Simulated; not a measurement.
# RbO2: other elements on the same sites

Aim: put other elements on the sites of RbO2 (Rb → Sr), relax each crystal within the symmetry of the start, and see how size, gap and stability follow.

Computed with an electronic-structure code (DFT PBE, scalar-relativistic, plane waves, PAW, unless a step's input says otherwise).

## (1) The starting structure

The structure is tetragonal, space group I4/mmm (No. 139). Conventional cell: a = 4.088 Å, b = 4.088 Å, c = 6.908 Å, α = 90.00°, β = 90.00°, γ = 90.00°. Rb (site symmetry 4/mmm) has 10 O at 2.78 to 2.97 Å as nearest neighbours. Around O (site symmetry 4mm) lie 1 O at 1.34 Å.

Structure file:

```
CELL_PARAMETERS angstrom
-2.04422 2.04422 3.45377
2.04422 -2.04422 3.45377
2.04422 2.04422 -3.45377
ATOMIC_POSITIONS crystal
Rb 0.00000 0.00000 0.00000
O 0.40279 0.40279 0.00000
O 0.59721 0.59721 0.00000
```

Source of the structure: the Materials Project (structure only).

## (2) A first look at the start

Contents of input.yaml:

```yaml
crystal:
  lattice:
    - [-2.0442152093, 2.0442152093, 3.453771946]
    - [2.0442152093, -2.0442152093, 3.453771946]
    - [2.0442152093, 2.0442152093, -3.453771946]
  atoms:
    - { symbol: Rb, position: [0.0, 0.0, 0.0] }
    - { symbol: O, position: [0.40279048, 0.40279048, 0.0], spin: 1.0 }
    - { symbol: O, position: [0.59720952, 0.59720952, 0.0], spin: 1.0 }
basis:
  ecutwfc: 420
kpoints:
  mp_grid: { grid: [6, 6, 6] }
hamiltonian:
  xc: pbe
scf:
  occupations: { method: gaussian, width: 0.1 }
  lower_state_search: "off"
output:
  forces: true
  stress: true
  eigenvalues: true
  populations: true
magnetization:
  spin_polarized: true
```

The program printed, shortened:

```text
Warning: RAYON_NUM_THREADS=1 ignored (pool sized by the plan → 1); use --threads N
[...]
Pseudopotentials: kind: paw
Pseudopotential: Rb, paw, valence charge 9, recommended cutoff 420 eV (normal), Rb.paw
Pseudopotential: O, paw, valence charge 6, recommended cutoff 420 eV (normal), O.paw
Functional definition: PBE
[...]
Crystal: 3 atoms, lattice volume = 57.731 Å³
Basis set: ecut = 420 eV, 1159 PW (Γ), exchange–correlation on 64×64×64 points (8 copies of the dense FFT grid, shifted against one another)
Bands: 16, of which v1, the nominal top of the filled ones, is band 11 counted from 1 (10 counted from 0)
Symmetry: 16 space group operations
Space group: I4/mmm (ITA 139), of the structure as read, at distance tolerance 3.9e-5 Å
Magnetic group: BNS 139.531 (UNI 1191), of the structure as read, at distance tolerance 3.9e-5 Å
k-points: 30 of 216
[...]
Starting moments: Σ|m| = 2 μB on 2 of 3 sites
[...]
SCF iter   1: F=—  HF=-4401.749547 eV  |F-HF|=—  |Δ(HF+E_count)|=         —  Δρ=7.36e-2 (↑7.36e-2 ↓3.21e-2)  dr2=6.06e0  dr2_m=4.50e-1  M=1.000 μB ∫|m|=1.118 μB  β_m=0.30  ethr=3.10e-3  ⟨swp⟩=6.0  Hψ=6074  notcnv=0
[...]
spin=Collinear: Kerker preconditioning applied to the charge; magnetization (m = ρ↑ − ρ↓) channel mixes plain (no charge-response kernel on spin).
[...]
spin-set hold released at iteration 7 (site moments contracting): the magnetisation degrees of freedom join the quasi-Newton model from the next iteration; the mixer history was flushed
[...]
SCF iter  13: F=-4399.820687 eV  HF=-4399.820687 eV  |F-HF|=6.98e-10  |Δ(HF+E_count)|=   2.91e-8  Δρ=1.18e-6 (↑1.18e-6 ↓8.46e-7)  dr2=2.80e-9  dr2_m=9.11e-11  M=1.000 μB ∫|m|=1.036 μB  ethr=1.32e-10  ⟨swp⟩=2.0  Hψ=2851  notcnv=0
[...]
SCF converged after 13 iterations
Magnetization: 1.0000 μB (11.0000 up, 10.0000 down)
Absolute magnetization: 1.0362 μB (∫|ρ↑−ρ↓|, with the PAW one-centre terms)
Spin contamination: 0.0036 ħ² per cell (⟨S²⟩ above its minimum at these occupations)
Per-site moments (μB) at R_I (Å): [(-0.003003991355242704, 1.1476958294503958), (0.3172962688033707, 0.5539701965492081), (0.3172962688033708, 0.5539701965492081)]
Free energy (F): -4399.820687 eV
[...]
E sigma→0 (E₀):  -4399.813712 eV
Entropy (-TS):   -0.013949 eV (-4.650 meV/atom)
Fermi energy:    4.520248 eV
[...]
--- Forces (eV/Å), atoms counted from 1 ---
  atom   1  Rb    -0.00000000     0.00000000    -0.00000000
  atom   2  O      0.00000000     0.00000000     0.05347791
  atom   3  O      0.00000000     0.00000000    -0.05347791
[...]
--- Stress (GPa, compression-positive) ---
        1.727277      -0.000000       0.000000
       -0.000000       1.727277      -0.000000
        0.000000      -0.000000       1.515002
  P = ⅓ Tr σ = 1.6565 GPa (16.565 kbar)
--- Band table (eV; the first three rows and the last of 60) ---
  k-point 0 ↑: bands = ["-21.5470", "-19.1686", "-10.2952", "-5.5135", "-5.5135", "-5.4236", "-2.6683", "-1.1025", "-1.1025", "3.2581", "3.2581", "8.4707", "10.5694", "11.2339", "12.8791", "13.1421"]
[...]
--- Löwdin populations: 3 sites ---
  site symbol       q [e]    m [muB]
     0     Rb      8.1540    -0.0054
     1      O      6.3601     0.5083
     2      O      6.3601     0.5083
  spilling = 0.005989 (of n_electrons = 21.000000)
```

Run time: 2.3 s. Hardware: 1 thread of an x86-64 CPU, shared host; peak memory 0.38 GiB.

Per atom:

```
atom  moment in the atom's sphere (μB)  Löwdin electrons
 Rb1                              0.00              8.15
  O2                              0.32              6.36
  O3                              0.32              6.36
```

Read-out: pressure 1.7 GPa, largest force 0.05 eV/Å, gap on this mesh none (metal). The gap decides the next run's mesh: 14×14×14 points.

## (3) The relaxation

Contents of input.yaml:

```yaml
crystal:
  lattice:
    - [-2.0442152093, 2.0442152093, 3.453771946]
    - [2.0442152093, -2.0442152093, 3.453771946]
    - [2.0442152093, 2.0442152093, -3.453771946]
  atoms:
    - { symbol: Rb, position: [0.0, 0.0, 0.0] }
    - { symbol: O, position: [0.40279048, 0.40279048, 0.0], spin: 0.35 }
    - { symbol: O, position: [0.59720952, 0.59720952, 0.0], spin: 0.35 }
basis:
  ecutwfc: 420
kpoints:
  mp_grid: { grid: [14, 14, 14] }
hamiltonian:
  xc: pbe
scf:
  occupations: { method: gaussian, width: 0.1 }
output:
  forces: true
  stress: true
  eigenvalues: true
  populations: true
magnetization:
  spin_polarized: true
relax:
  adjacent_minimum: "off"
  f_tol: 0.005
  max_steps: 80
  cell: { stress_tol: 0.05 }
```

The program printed:

```text
Warning: RAYON_NUM_THREADS=1 ignored (pool sized by the plan → 1); use --threads N
Engine: dft, x86_64-unknown-linux-gnu
[... 4 set-up lines as earlier in the session ...]
  parameter kappa = 0.804
  parameter beta = 0.06672455060314922
  exchange = pbe_x(kappa = kappa, mu = beta*pi^2/3)
  correlation = pbe_c(beta = beta)
Crystal: 3 atoms, lattice volume = 57.731 Å³
Basis set: ecut = 420 eV, 1159 PW (Γ), exchange–correlation on 64×64×64 points (8 copies of the dense FFT grid, shifted against one another)
Bands: 15, of which v1, the nominal top of the filled ones, is band 11 counted from 1 (10 counted from 0)
[... 2 set-up lines as earlier in the session ...]
Magnetic group: BNS 139.531 (UNI 1191), of the structure as read, at distance tolerance 3.9e-5 Å
k-points: 244 of 2744
Non-local potential: Rb, projectors of the file, l = 0: 3, l = 1: 2, l = 2: 2
Non-local potential: O, projectors of the file, l = 0: 2, l = 1: 2, l = 2: 1
PAW form: soft (Blöchl's): semilocal exchange-correlation on the pseudo side does not see the compensation charge
PAW one-centre angular grid: Rb, 110 points (default); XC on 64 Gauss nodes
PAW one-centre angular grid: O, 110 points (default); XC on 64 Gauss nodes
Initial density: superposition of atomic densities (chi_scale 0.1, normalization cell, long waves kept (reshape's long-wave potential 0.00 eV rms))
Starting moments: Σ|m| = 0.7 μB on 2 of 3 sites
Initial wavefunctions: pseudopotential atomic-orbital guess
Functional: x = pbe(κ = 0.804, μ = 0.2195149727645171), c = pbe(β = 0.06672455060314922)
SCF iter   1: F=—  HF=-4401.872357 eV  |F-HF|=—  |Δ(HF+E_count)|=         —  Δρ=5.12e-2 (↑5.12e-2 ↓5.07e-2)  dr2=6.07e0  dr2_m=1.15e-1  M=0.930 μB ∫|m|=0.940 μB  β_m=1.00  ethr=3.10e-3  ⟨swp⟩=6.0  Hψ=47217  notcnv=0
preconditioner: auto → Kerker (q_TF=auto, 2.305 Å⁻¹)  [metal: Δε(μ)=0.002 eV  Ē_g=13.170 eV  σ=0.100 eV  W_gap=0.01  n_scr=14 (ndim 8)  ℏωp=20.2 eV  f_vac=0.000  D(μ)=2.43/eV (n_scr^D=14)]
spin=Collinear: Kerker preconditioning applied to the charge; magnetization (m = ρ↑ − ρ↓) channel mixes plain (no charge-response kernel on spin).
SCF iter   2: F=—  HF=-4400.733383 eV  |F-HF|=—  |Δ(HF+E_count)|=    1.14e0  Δρ=3.15e-2 (↑3.01e-2 ↓3.15e-2)  dr2=2.48e0  dr2_m=1.26e-2  M=1.000 μB ∫|m|=1.029 μB  β_m=1.00  ethr=3.10e-3  ⟨swp⟩=2.6  Hψ=17377  notcnv=0  defer=6
SCF iter   3: F=—  HF=-4399.921019 eV  |F-HF|=—  |Δ(HF+E_count)|=   8.12e-1  Δρ=1.43e-2 (↑1.43e-2 ↓1.21e-2)  dr2=3.58e-1  dr2_m=1.63e-3  M=1.000 μB ∫|m|=1.032 μB  β_m=1.00  ethr=3.10e-3  ⟨swp⟩=4.0  Hψ=19858  notcnv=0  defer=6
SCF iter   4: F=—  HF=-4399.800658 eV  |F-HF|=—  |Δ(HF+E_count)|=   1.20e-1  Δρ=6.54e-3 (↑6.54e-3 ↓5.85e-3)  dr2=6.16e-2  dr2_m=1.57e-4  M=1.000 μB ∫|m|=1.032 μB  β_m=1.00  ethr=1.70e-3  ⟨swp⟩=3.4  Hψ=16503  notcnv=0
SCF iter   5: F=—  HF=-4399.805947 eV  |F-HF|=—  |Δ(HF+E_count)|=   5.29e-3  Δρ=3.49e-3 (↑3.49e-3 ↓3.45e-3)  dr2=2.16e-2  dr2_m=9.27e-6  M=1.000 μB ∫|m|=1.034 μB  β_m=0.30  ethr=2.93e-4  ⟨swp⟩=2.7  Hψ=13388  notcnv=0
Mixer restart at iter 5: flushing history
spin-set hold released at iteration 5 (site moments contracting): the magnetisation degrees of freedom join the quasi-Newton model from the next iteration; the mixer history was flushed
SCF iter   6: F=—  HF=-4399.811252 eV  |F-HF|=—  |Δ(HF+E_count)|=   5.31e-3  Δρ=2.58e-3 (↑2.57e-3 ↓2.58e-3)  dr2=1.36e-2  dr2_m=1.28e-5  M=1.000 μB ∫|m|=1.034 μB  β_m=0.65  ethr=1.03e-4  ⟨swp⟩=1.0  Hψ=7585  notcnv=0
SCF iter   7: F=—  HF=-4399.819288 eV  |F-HF|=—  |Δ(HF+E_count)|=   8.04e-3  Δρ=5.60e-4 (↑5.60e-4 ↓5.48e-4)  dr2=1.12e-3  dr2_m=4.31e-6  M=1.000 μB ∫|m|=1.036 μB  β_m=0.77  ethr=6.46e-5  ⟨swp⟩=2.6  Hψ=13123  notcnv=0
SCF iter   8: F=—  HF=-4399.820042 eV  |F-HF|=—  |Δ(HF+E_count)|=   7.54e-4  Δρ=2.23e-4 (↑2.08e-4 ↓2.23e-4)  dr2=1.53e-4  dr2_m=1.62e-7  M=1.000 μB ∫|m|=1.036 μB  β_m=0.89  ethr=5.33e-6  ⟨swp⟩=2.2  Hψ=10733  notcnv=0
SCF iter   9: F=—  HF=-4399.820252 eV  |F-HF|=—  |Δ(HF+E_count)|=   2.10e-4  Δρ=5.85e-5 (↑5.85e-5 ↓5.62e-5)  dr2=1.04e-5  dr2_m=4.36e-7  M=1.000 μB ∫|m|=1.036 μB  β_m=0.94  ethr=7.30e-7  ⟨swp⟩=2.0  Hψ=11191  notcnv=0
SCF iter  10: F=—  HF=-4399.820239 eV  |F-HF|=—  |Δ(HF+E_count)|=   1.31e-5  Δρ=1.87e-5 (↑1.81e-5 ↓1.87e-5)  dr2=1.63e-6  dr2_m=7.86e-10  M=1.000 μB ∫|m|=1.036 μB  β_m=0.97  ethr=4.94e-8  ⟨swp⟩=2.0  Hψ=11070  notcnv=0
SCF iter  11: F=—  HF=-4399.820242 eV  |F-HF|=—  |Δ(HF+E_count)|=   2.75e-6  Δρ=4.60e-6 (↑4.60e-6 ↓4.49e-6)  dr2=4.97e-8  dr2_m=3.94e-9  M=1.000 μB ∫|m|=1.036 μB  β_m=0.99  ethr=4.76e-10  ⟨swp⟩=5.2  Hψ=43547  notcnv=0
iter 12 did not close the SCF: its close was put off until two iterations running show no level that it waits for move by more than its bar (scf_convergence_deferred on its scf_iter line)
SCF iter  12: F=-4399.820242 eV  HF=-4399.820242 eV  |F-HF|=1.42e-9  |Δ(HF+E_count)|=   5.52e-8  Δρ=9.36e-7 (↑8.58e-7 ↓9.36e-7)  dr2=1.90e-9  dr2_m=1.59e-10  M=1.000 μB ∫|m|=1.036 μB  β_m=0.99  ethr=2.37e-10  ⟨swp⟩=4.5  Hψ=28392  notcnv=0
SCF iter  13: F=-4399.820242 eV  HF=-4399.820242 eV  |F-HF|=3.07e-10  |Δ(HF+E_count)|=   1.39e-9  Δρ=2.64e-7 (↑2.64e-7 ↓2.59e-7)  dr2=2.81e-10  dr2_m=2.32e-13  M=1.000 μB ∫|m|=1.036 μB  ethr=9.04e-12  ⟨swp⟩=1.5  Hψ=21994  notcnv=0
SCF 1 converged in 13 iterations: F = -4399.820242 eV  dr2 = 2.81e-10
relax step   1: F+E_penalty+E_count = -4399.82024189 eV  Δ(F+E_penalty+E_count) = +0.000e0 eV  max|allowed force component| = 5.255e-2 eV/Å  Δτ_max = 0.0000 Å  P = +1.665 GPa  Ω = 57.731 Å³  (13 SCF iters, dr2 threshold 1.00e-7 eV, accepted)
[... from here on, the SCF cycles and remarks between the steps are left out ...]
relax step   2: F+E_penalty+E_count = -4399.82144539 eV  Δ(F+E_penalty+E_count) = -1.203e-3 eV  max|allowed force component| = 1.144e-1 eV/Å  Δτ_max = 0.0167 Å  P = -0.551 GPa  Ω = 62.609 Å³  energy of the carried Pulay correction = -1.258e-2 eV  (9 SCF iters, dr2 threshold 3.00e-7 eV, accepted)
relax step   3: F+E_penalty+E_count = -4399.82875884 eV  Δ(F+E_penalty+E_count) = -7.313e-3 eV  max|allowed force component| = 2.866e-2 eV/Å  Δτ_max = 0.0040 Å  P = +0.009 GPa  Ω = 61.138 Å³  energy of the carried Pulay correction = -8.899e-3 eV  (6 SCF iters, dr2 threshold 3.00e-7 eV, accepted)
relax step   4: F+E_penalty+E_count = -4399.82895143 eV  Δ(F+E_penalty+E_count) = -1.926e-4 eV  max|allowed force component| = 1.079e-2 eV/Å  Δτ_max = 0.0001 Å  P = +0.019 GPa  Ω = 61.075 Å³  energy of the carried Pulay correction = -8.739e-3 eV  (5 SCF iters, dr2 threshold 5.13e-8 eV, accepted)
relax step   5: F+E_penalty+E_count = -4399.82892405 eV  Δ(F+E_penalty+E_count) = +2.737e-5 eV  max|allowed force component| = 6.468e-4 eV/Å  Δτ_max = 0.0002 Å  P = +0.002 GPa  Ω = 61.088 Å³  energy of the carried Pulay correction = -8.771e-3 eV  (5 SCF iters, dr2 threshold 1.14e-8 eV, accepted)
relax step   6: F+E_penalty+E_count = -4399.84066513 eV  Δ(F+E_penalty+E_count) = -1.174e-2 eV  max|allowed force component| = 2.961e-3 eV/Å  Δτ_max = 0.0000 Å  P = +0.309 GPa  Ω = 61.088 Å³  stress off target by 4.14e-1 GPa  SCF on the basis re-selected at this cell (its energy is not comparable with the rows above)  (7 SCF iters)
relax step   7: F+E_penalty+E_count = -4399.83973658 eV  Δ(F+E_penalty+E_count) = +9.286e-4 eV  max|allowed force component| = 2.218e-2 eV/Å  Δτ_max = 0.0006 Å  P = +0.057 GPa  Ω = 61.711 Å³  energy of the carried Pulay correction = -1.922e-3 eV  (5 SCF iters, dr2 threshold 3.00e-7 eV, accepted)
relax step   8: F+E_penalty+E_count = -4399.83919879 eV  Δ(F+E_penalty+E_count) = +5.378e-4 eV  max|allowed force component| = 4.638e-4 eV/Å  Δτ_max = 0.0007 Å  P = +0.003 GPa  Ω = 61.923 Å³  energy of the carried Pulay correction = -2.522e-3 eV  (5 SCF iters, dr2 threshold 3.08e-8 eV, accepted)
relax step   9: F+E_penalty+E_count = -4399.84184887 eV  Δ(F+E_penalty+E_count) = -2.650e-3 eV  max|allowed force component| = 5.550e-4 eV/Å  Δτ_max = 0.0000 Å  P = +0.038 GPa  Ω = 61.923 Å³  stress off target by 5.56e-2 GPa  SCF on the basis re-selected at this cell (its energy is not comparable with the rows above)  (6 SCF iters)
relax step  10: F+E_penalty+E_count = -4399.84153998 eV  Δ(F+E_penalty+E_count) = +3.089e-4 eV  max|allowed force component| = 1.330e-3 eV/Å  Δτ_max = 0.0001 Å  P = +0.001 GPa  Ω = 62.033 Å³  energy of the carried Pulay correction = -3.301e-4 eV  (5 SCF iters, dr2 threshold 7.72e-9 eV, accepted)
relax step  11: F+E_penalty+E_count = -4399.84186369 eV  Δ(F+E_penalty+E_count) = -3.237e-4 eV  max|allowed force component| = 1.309e-3 eV/Å  Δτ_max = 0.0000 Å  P = +0.004 GPa  Ω = 62.033 Å³  stress off target by 8.55e-3 GPa  SCF on the basis re-selected at this cell (its energy is not comparable with the rows above)  (6 SCF iters)
basis re-selected at this cell: Δ(F+E_penalty+E_count) = -3.237e-4 eV, ΔP = +0.003 GPa vs the last step (what re-selecting the basis moved, of the pressure what is left beyond the Pulay correction that the steps carried, after the strain that the cell walked since its last selection, with what the two solves' SCF thresholds leave and, on support functions, any second-order correction that the steps lacked; it is no measure of the basis error at this ecutwfc). This SCF's stress stands 8.55e-3 GPa from its target on what of the cell is left free (relax.cell.stress_tol is 5.00e-2 GPa) and its largest allowed force component is 1.31e-3 eV/Å (relax.f_tol is 5.00e-3 eV/Å): within both
SCF converged after 6 iterations
Magnetization: 1.0000 μB (11.0000 up, 10.0000 down)
Absolute magnetization: 1.0370 μB (∫|ρ↑−ρ↓|, with the PAW one-centre terms)
Spin contamination: 0.0038 ħ² per cell (⟨S²⟩ above its minimum at these occupations)
Per-site moments (μB) at R_I (Å): [(-0.0032425236711188937, 1.1769800472615815), (0.3170800693362224, 0.5545113525539641), (0.3170800693362224, 0.5545113525539641)]
Free energy (F): -4399.841864 eV
Harris-Foulkes:  -4399.841864 eV  (|F-HF|=1.09e-11)
Internal energy: -4399.825221 eV  (E = F + TS)
E sigma→0 (E₀):  -4399.833543 eV
Entropy (-TS):   -0.016642 eV (-5.547 meV/atom)
Fermi energy:    4.056755 eV
--- Per-component energies (eV) ---
  E_band       = -142.461600
  E_kinetic    = 538.368348
  E_local      = -1440.711706  (includes V_loc(G=0)·N_el)
  E_nonlocal   = 270.106833
  E_hartree    = 459.714515
  E_xc         = -276.737962
  E_vxc        = -323.134612  (∫ρ·V_xc dr)
  E_paw        = -2932.555104  (= ΣΔE_a)
  E_vpaw       = -106.524090  (= ΣTr[D̂ρ^β])
  E_aug_tail   = 0.004596  (compensation charges beyond the density's cutoff)
  E_ewald      = -1018.014742
  E_smearing   = -0.016642  (= −TS)
  E_closure    = 0.000000  (closes the sum)
  Σ components = -4399.841864   (vs F -4399.841864, Δ=0.00e0)
--- Forces (eV/Å), atoms counted from 1 ---
  atom   1  Rb     0.00000000     0.00000000    -0.00000000
  atom   2  O      0.00000000    -0.00000000     0.00130936
  atom   3  O      0.00000000    -0.00000000    -0.00130936
  max |Σ_I F_I| component: 1.30e-18 eV/Å
--- Stress (GPa, compression-positive) ---
        0.008547       0.000000       0.000000
        0.000000       0.008547      -0.000000
        0.000000       0.000000      -0.006091
  P = ⅓ Tr σ = 0.0037 GPa (0.037 kbar)
--- Band table (eV; the first three rows and the last of 488) ---
  k-point 0 ↑: bands = ["-22.2230", "-19.6274", "-10.7628", "-6.2144", "-6.2144", "-6.1487", "-3.0769", "-1.6166", "-1.6166", "2.8349", "2.8349", "7.5985", "9.9592", "10.6517", "12.0339"]
  k-point 1 ↑: bands = ["-22.2177", "-19.6319", "-10.7677", "-6.2289", "-6.2044", "-6.1497", "-3.0648", "-1.6884", "-1.6157", "2.8147", "2.8703", "7.7510", "10.0973", "10.6323", "11.9769"]
  k-point 2 ↑: bands = ["-22.2036", "-19.6433", "-10.7817", "-6.2696", "-6.1958", "-6.1507", "-3.0296", "-1.8447", "-1.6115", "2.7579", "2.9607", "8.1615", "10.5002", "10.5774", "11.4912"]
  k-point 243 ↓: bands = ["-22.1726", "-19.0332", "-10.2791", "-6.3146", "-6.3146", "-6.0437", "-2.2605", "-0.8045", "-0.8045", "4.3713", "4.3713", "8.6525", "9.5010", "9.6849", "12.6457"]
--- Relaxed structure (8 steps of the walk, 8 accepted, 3 SCFs on fresh bases) ---
  F+E_penalty+E_count = -4399.84186369 eV   max|allowed force component| = 1.309e-3 eV/Å   (the final SCF, on the basis selected at the relaxed cell)
  cell:  # Å, volume = 62.0329 Å³
    - [-2.0973734462604785, 2.0973734462604785, 3.5254199358510636]
    - [2.0973734462604785, -2.0973734462604785, 3.5254199358510636]
    - [2.0973734462604785, 2.0973734462604785, -3.5254199358510636]
  atoms:
    - { symbol: Rb, position: [-9.155950033349567e-21, -9.155950033349527e-21, 6.642798996368402e-35] }
    - { symbol: O, position: [0.4046730623552759, 0.4046730623552759, -3.8301447418343536e-35] }
    - { symbol: O, position: [0.5953269376447242, 0.5953269376447242, -2.7966272341071257e-35] }
--- Löwdin populations: 3 sites ---
  site symbol       q [e]    m [muB]
     0     Rb      8.1530    -0.0058
     1      O      6.3611     0.5085
     2      O      6.3611     0.5085
  spilling = 0.005943 (of n_electrons = 21.000000)
```

Wall time 1.8 min (1 thread of an x86-64 CPU, shared host); peak memory 0.67 GiB.

The steps of the relaxation:

```csv
step,E - E(step 1) (eV/cell),largest force component (eV/Å),pressure (GPa),volume (Å³)
1,0.0000,0.0526,1.67,57.73
2,-0.0012,0.1144,-0.55,62.61
3,-0.0085,0.0287,0.01,61.14
4,-0.0087,0.0108,0.02,61.08
5,-0.0087,0.0006,0.00,61.09
6,-0.0204,0.0030,0.31,61.09
7,-0.0195,0.0222,0.06,61.71
8,-0.0190,0.0005,0.00,61.92
9,-0.0216,0.0006,0.04,61.92
10,-0.0213,0.0013,0.00,62.03
11,-0.0216,0.0013,0.00,62.03
```

Step 1 is the start. Steps 6, 9, 11 each repeat the geometry before them on a plane-wave basis chosen anew, so the energy can jump there without any move. The walk judges its steps with a correction for the finite basis (Pulay term) that this column leaves out, so accepted steps can climb here and lower ones be refused.

Lengths and angles in the start's conventional setting:

|  | before | after | change |
| --- | --- | --- | --- |
| a (Å) | 4.088 | 4.195 | +2.6 % |
| b (Å) | 4.088 | 4.195 | +2.6 % |
| c (Å) | 6.908 | 7.051 | +2.1 % |
| volume (Å³/atom) | 19.24 | 20.68 | +7.5 % |
| shortest distance (Å) | 1.343 | 1.344 | +0.1 % |
| space group (0.01 Å) | I4/mmm | I4/mmm | same |

The run keeps the 16 symmetry operations of the start, so it could not have lowered the symmetry.

By site:

```
atom  moment in the atom's sphere (μB)  Löwdin electrons
 Rb1                              0.00              8.15
  O2                              0.32              6.36
  O3                              0.32              6.36
```

## (4) The substitution Rb → Sr

The start of SrO2: fractional positions of relaxed RbO2, cell scaled by 0.953, a guess from tabulated radii.

## (5) A first look at the start (SrO2)

Contents of input.yaml:

```yaml
crystal:
  lattice:
    - [-1.9985467318, 1.9985467318, 3.3593047073]
    - [1.9985467318, -1.9985467318, 3.3593047073]
    - [1.9985467318, 1.9985467318, -3.3593047073]
  atoms:
    - { symbol: Sr, position: [0.0, 0.0, 0.0] }
    - { symbol: O, position: [0.4046730624, 0.4046730624, 0.0] }
    - { symbol: O, position: [0.5953269376, 0.5953269376, 0.0] }
basis:
  ecutwfc: 420
kpoints:
  mp_grid: { grid: [6, 6, 6] }
hamiltonian:
  xc: pbe
scf:
  occupations: { method: gaussian, width: 0.1 }
output:
  forces: true
  stress: true
  eigenvalues: true
```

The program printed, shortened:

```text
[...]
SCF converged after 7 iterations
Free energy (F): -4678.399506 eV
[...]
E sigma→0 (E₀):  -4678.399506 eV
Fermi energy:    8.064145 eV
[...]
--- Forces (eV/Å), atoms counted from 1 ---
  atom   1  Sr     0.00000000     0.00000000     0.00000000
  atom   2  O      0.00000000     0.00000000    -9.05261956
  atom   3  O     -0.00000000    -0.00000000     9.05261956
[...]
--- Stress (GPa, compression-positive) ---
      -12.192715       0.000000      -0.000000
        0.000000     -12.192715      -0.000000
        0.000000      -0.000000      23.958879
  P = ⅓ Tr σ = -0.1422 GPa (-1.422 kbar)
--- Band table (eV; the first three rows and the last of 30) ---
  k-point 0: bands = ["-28.5908", "-17.3719", "-10.4852", "-10.4852", "-10.4194", "-6.7718", "-0.4757", "1.2317", "1.2317", "6.2553", "6.2553", "8.8901", "9.9464", "12.2582", "12.4088"]
[...]
```

Wall time 0.81 s (1 thread of an x86-64 CPU, shared host); peak memory 0.33 GiB.

Read-out: pressure -0.1 GPa, largest force 9.05 eV/Å, gap on this mesh 1.48 eV. Stress or forces are large, so a loose relaxation on a coarse mesh comes first.

[end of part 1 of 2]
